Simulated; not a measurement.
## Sensitivity of the gradients in LaSc3B4O12 to the input

Cell: an entry of the Crystallography Open Database (COD).

```cif
data_LaSc3B4O12
_symmetry_space_group_name_H-M 'C2/c'
_symmetry_Int_Tables_number 15
_cell_length_a 7.7270
_cell_length_b 9.8400
_cell_length_c 12.0460
_cell_angle_alpha 90.000
_cell_angle_beta 105.420
_cell_angle_gamma 90.000
loop_
_atom_site_label
_atom_site_type_symbol
_atom_site_symmetry_multiplicity
_atom_site_Wyckoff_symbol
_atom_site_fract_x
_atom_site_fract_y
_atom_site_fract_z
La La 4 e 0.5000 0.5355 0.2500
Sc3 Sc 4 e 0.5000 0.0747 0.2500
Sc5 Sc 8 f 0.5483 0.7508 0.5254
B9 B 8 f 0.7014 0.8057 0.2258
B13 B 8 f 0.2467 0.0247 0.0004
O17 O 8 f 0.9003 0.9079 0.0657
O21 O 8 f 0.2456 0.1149 0.4934
O25 O 8 f 0.3908 0.0936 0.0686
O29 O 8 f 0.3384 0.2291 0.2943
O33 O 8 f 0.7029 0.0567 0.7411
O37 O 8 f 0.5685 0.7388 0.1477
```

One atom of each set is listed; the run and its k-mesh use a cell of 40 atoms with edges of 6.26, 6.26, 12.05 Å.

Reference run. The numbers come from a DFT calculation (PBE, plane waves and PAW, scalar-relativistic, 420 eV cutoff, Γ-centred 4×4×2 k-points, Fermi–Dirac smearing 0.02 eV).

Problem. The input is changed as follows: `scf.occupations.method`: fermi_dirac → gaussian; `scf.occupations.width`: 0.02 → 0.05. What happens to V_zz (10²¹ V/m²) and η?

Solution. 

```
site  V_zz reference  η reference  V_zz changed  η changed
  La           -6.98         0.37         -6.98       0.37
 Sc3           -2.13         0.30         -2.13       0.30
 Sc5            2.34         0.63          2.34       0.63
  B9            2.62         0.09          2.62       0.09
 B13            2.65         0.03          2.65       0.03
 O17           -5.39         0.85         -5.39       0.85
 O21           -5.52         0.92         -5.52       0.92
 O25           -6.16         0.82         -6.16       0.82
 O29           -5.27         0.98         -5.27       0.98
 O33           -5.44         0.87         -5.44       0.87
 O37           -5.42         0.81         -5.42       0.81
```

All printed values agree. The gap of 4.4 eV is far wider than the smearing, so the levels stay full or empty whatever the smearing's form; with a small gap this would fail. SCF iterations: 8 and 8.

On the reference run: At this cell the PBE pressure is 5 GPa, so with PBE the cell would grow if it were relaxed. The largest force is 0.4 eV/Å, so the atoms aren't at the calculated equilibrium and relaxing them would move these values. Without spin–orbit coupling (the program notes it for La) the gradients can shift by some per cent, and by up to a factor of two, as the program warns.

Time and hardware: of two timed runs behind this (inputs of 40 atoms), the shorter took 76 s of wall time and the longer 84 s, on one thread of Intel Xeon 6975P-C (Granite Rapids). Launch command: `dft run input.yaml --threads 1 --pin off --max-ram 3072MiB --backend cpu --events-out ev --progress --plain --runs-dir out`. The hosts were shared, and the program was a development build.
